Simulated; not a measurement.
CdTe: a vibration from a frozen displacement

All numbers below come from DFT PBEsol, scalar-relativistic, plane waves, PAW. Settings: plane waves to 420 eV, k-mesh 6×6×4 (Γ-centred), Gaussian smearing 0.05 eV. Spin–orbit coupling is left out, which matters for the heavy elements here. No spin polarisation. Energies are free energies at this smearing, counted from the undisturbed cell; pressure is positive in compression.

The undisturbed cell (relaxed at this level; this wurtzite form isn't the usual structure):

```yaml
crystal:
  lattice:
    - [2.29139, -3.96890, 0.00000]
    - [2.29139, 3.96890, 0.00000]
    - [0.00000, 0.00000, 7.51642]
  atoms:
    - { symbol: Cd, position: [0.83313, 0.16687, 0.00028] }
    - { symbol: Cd, position: [0.16687, 0.83313, 0.50028] }
    - { symbol: Te, position: [0.16638, 0.83362, 0.87472] }
    - { symbol: Te, position: [0.83362, 0.16638, 0.37472] }
```

Every Cd atom is moved by x along the Cartesian unit vector (0.000, 0.000, 1.000); the cell and all other atoms stay fixed. The cell's volume is 136.71 Å³; the moved atoms weigh 224.828 u together and the others 255.200 u.

| x (Å) | ΔE (meV/cell) | total force on the moved atoms along the move (eV/Å) | pressure (GPa) |
| --- | --- | --- | --- |
| -0.1000 | 38.56 | 0.7174 | 0.1757 |
| -0.0750 | 22.49 | 0.5660 | 0.1105 |
| -0.0500 | 10.40 | 0.3978 | 0.0594 |
| 0.0000 | 0.00 | 0.0056 | 0.0059 |
| 0.0250 | 2.65 | -0.2210 | 0.0067 |
| 0.0750 | 26.34 | -0.7426 | 0.0723 |
| 0.1000 | 48.58 | -1.0412 | 0.1408 |

**Question.** What frequency belongs to this motion?

**Answer.** The force constant is k = −dF/dx = 8.657 eV/Å², from the parabola through x = -0.0500, 0 and 0.0250. In every cell the moved atoms swing against the rest, so the mass is μ = m₁m₂/(m₁ + m₂) = 119.527 u, and ν̃ = 521.5 cm⁻¹ × √(|k|/μ) = 140 cm⁻¹. Steps this long are already anharmonic: the energies of the same points give k = 8.373 eV/Å², so the harmonic k is uncertain by that gap or more. To first order in x, and within 1 %, the force on every atom lies along the move and, within each of the two groups, in proportion to the atom's mass, so this is itself a mode at the zone centre of this cell, taken without macroscopic field (the transverse frequency in a polar insulator).

**Question.** How far does the harmonic law reach?

**Answer.** At x = -0.100 Å, kx²/2 = 43.29 meV against the computed 38.56 meV (-10.9 %): the well softens in this direction at large amplitude.

Cost: 7 runs of about 1.9 core-minutes in all, on AMD EPYC 7R13 Processor (Zen 3) (shared hosts).